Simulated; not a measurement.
ZnPt:

```
Pt Zn
1.0
     2.86400    0.00000    0.00000
     0.00000    2.86400    0.00000
     0.00000    0.00000    3.51000
Pt Zn
1 1
Direct
  0.00000 0.00000 0.00000
  0.50000 0.50000 0.50000
```

* Program: an electronic-structure code
* Task: relaxation of cell and atoms
* Functional: LDA
* Potentials or basis: all-electron LAPW, scalar-relativistic
* Basis error allowed: 0.001 eV/atom
* k mesh: 9 × 9 × 8
* Occupations: fermi-dirac, width 0.05 eV
* Spin: no spin polarisation
* Hubbard terms: Pt d U = 8 eV

At the start: volume 14.40 Å³/atom.

Problem. Where does the relaxation end?

Solution. Over 7 steps the energy falls by 31.0 meV/atom and the volume is 13.59 Å³/atom (-5.6 %); space group P4/mmm (No. 123, to 0.05 Å).

Step by step:
```csv
step,energy change (eV),largest force (eV/Å),volume (Å³)
1,0.0000,0.0000,28.79
2,-0.0462,0.0000,26.52
3,-0.0604,0.0000,27.26
4,-0.0616,0.0000,27.20
5,-0.0619,0.0000,27.16
6,-0.0619,0.0000,27.17
7,-0.0620,0.0000,27.17
```

Final structure:
```cif
data_structure
_symmetry_space_group_name_H-M 'P 1'
_symmetry_Int_Tables_number 1
_cell_length_a 2.8604
_cell_length_b 2.8604
_cell_length_c 3.3210
_cell_angle_alpha 90.000
_cell_angle_beta 90.000
_cell_angle_gamma 90.000
_cell_volume 27.17
loop_
_atom_site_label
_atom_site_type_symbol
_atom_site_fract_x
_atom_site_fract_y
_atom_site_fract_z
_atom_site_occupancy
Pt1 Pt 0.00000 0.00000 0.00000 1
Zn1 Zn 0.50000 0.50000 0.50000 1
```

Caveat: U is the effective U less J, on atomic orbitals that reach past the spheres; U without spin polarisation on a metal has little footing; the U is typed as a test and isn't derived for this compound.

Cost: the LDA+U cell relaxation behind this (2 atoms in its input) needed 2.3 min of wall time on one thread of Arm Neoverse V2, with a peak memory of 0.51 GiB. Command: `dft run input.yaml --threads 1 --pin off --max-ram 3072MiB --backend cpu --events-out ev --progress --plain --runs-dir out`. The host was shared, so the time is rough. The program was a development build.
